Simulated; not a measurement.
Wanted: the native input for a run.

* Task: relaxation of cell and atoms
* Functional: PBEsol
* Potentials or basis: all-electron LAPW, scalar-relativistic
* Basis error allowed: 0.002 eV/atom
* k mesh: 7 × 7 × 7
* Occupations: fermi-dirac, width 0.05 eV
* Spin: no spin polarisation
* Target pressure: 20 GPa

Crystal: Sn2Ir.

```
CELL_PARAMETERS angstrom
0.00000 3.16900 3.16900
3.16900 0.00000 3.16900
3.16900 3.16900 0.00000
ATOMIC_POSITIONS crystal
Ir 0.00000 0.00000 0.00000
Sn 0.75000 0.75000 0.75000
Sn 0.25000 0.25000 0.25000
```

One way to write it, as run:

input.yaml

```yaml
crystal:
  lattice:
    - [0.0, 3.169, 3.169]
    - [3.169, 0.0, 3.169]
    - [3.169, 3.169, 0.0]
  atoms:
    - { symbol: Ir, position: [0.0, 0.0, 0.0] }
    - { symbol: Sn, position: [0.75, 0.75, 0.75] }
    - { symbol: Sn, position: [0.25, 0.25, 0.25] }
kpoints:
  mp_grid: { grid: [7, 7, 7] }
scf:
  occupations: { method: fermi_dirac, width: 0.05 }
hamiltonian:
  xc: pbesol
  pseudopotentials: { kind: all_electron, lapw: { basis_error: 0.002 } }
output:
  forces: true
  stress: true
relax:
  f_tol: 0.005
  max_steps: 60
  cell: { p_target: 20 }
```

Potentials or basis: all-electron LAPW, scalar-relativistic.

Run with:

```console
$ dft run input.yaml --threads 2 --pin off --max-ram 8192MiB --backend cpu --events-out ev --progress --plain --runs-dir out
```

Results of the run:

| Item | Value |
| --- | --- |
| Relaxed volume | 18.97 Å³/atom |
| Relaxed cell | a = 4.318 Å, b = 4.318 Å, c = 4.318 Å, α = 60.00°, β = 60.00°, γ = 60.00° |
| Space group after relaxing (to 0.05 Å) | Fm-3m (No. 225) |
| Energy change on relaxing (the enthalpy is what falls) | +126.0 meV/atom |
| Ionic steps | 6 |
| Pressure after relaxing | 20.0 GPa |

Wall time 30 s on 2 threads of Arm Neoverse V1 (shared host), peak memory 0.36 GiB.
